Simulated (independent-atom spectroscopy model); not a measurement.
# Y₂Pd₂Pb: neutron scattering length density

Material: Y₂Pd₂Pb, density 9.043 g/cm³ (from a cell in the Crystallography Open Database). Computed from tabulated neutron scattering lengths and cross sections; absorption goes as the wavelength, and magnetic scattering is left out.

Wavelength 1 Å.

* Scattering length density: 3.35 × 10⁻⁶ Å⁻²
* Critical q: 0.0130 Å⁻¹
* Absorption coefficient: 0.0838 cm⁻¹
* Incoherent coefficient: 0.00445 cm⁻¹
* N × coherent cross section (no crystal structure): 0.319 cm⁻¹
* 1/e length, absorption and incoherent: 113 mm
* X-ray scattering length density at Cu Kα (rₑNΣf₁, Henke): 63.7 × 10⁻⁶ Å⁻²
